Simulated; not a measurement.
**HgF2 under changes of volume**

One of the cells (14.169 Å³/atom); the others are scaled copies at fixed shape and fractional positions:

```
CELL_PARAMETERS angstrom
0.00000 2.77000 2.77000
2.77000 0.00000 2.77000
2.77000 2.77000 0.00000
ATOMIC_POSITIONS crystal
Hg 0.00000 0.00000 0.00000
F 0.75000 0.75000 0.75000
F 0.25000 0.25000 0.25000
```

```yaml
Program: an electronic-structure code
Functional: PBE
Potentials_or_basis: built-in PAW
Cutoff: "420 eV (not typed: the program's choice for these potentials)"
k_mesh: 8 × 8 × 8
Occupations: fermi-dirac, width 0.05 eV
Spin: no spin polarisation
```

```tsv
volume (Å³/atom)	energy over the lowest point (meV/atom)	pressure (GPa)
13.319	62.80	13.6
13.603	?	?
13.886	25.13	7.9
14.169	13.25	5.5
14.453	5.41	3.4
14.736	1.15	1.5
15.019	0.00	-0.2
```

What does the run at 13.603 Å³/atom give?

Energy over the lowest point 41.47 meV/atom; pressure 10.6 GPa.

Worked out: A Birch-Murnaghan fit of order 3 (a polynomial in V^(-2/3)) to the other rows has its minimum at 14.98 Å³/atom with B0 = V·E''(V) = 86 GPa and B' = 5.0. It gives 41.40 meV/atom at 13.603 Å³/atom, against the run's 41.47, and -dE/dV = 10.6 GPa, against 10.6.

Energies are extrapolated to zero smearing.

Time and hardware: 7 timed runs behind this (PBE single point; inputs of 3 atoms) needed 0.69 to 0.95 s of wall time each (median 0.72 s), on 2 threads of Arm Neoverse V2. Launch command: `dft run input.yaml --threads 2 --pin off --max-ram 5120MiB --backend cpu --events-out ev --progress --plain --runs-dir out`. The hosts were shared with other jobs. The program was a development build.
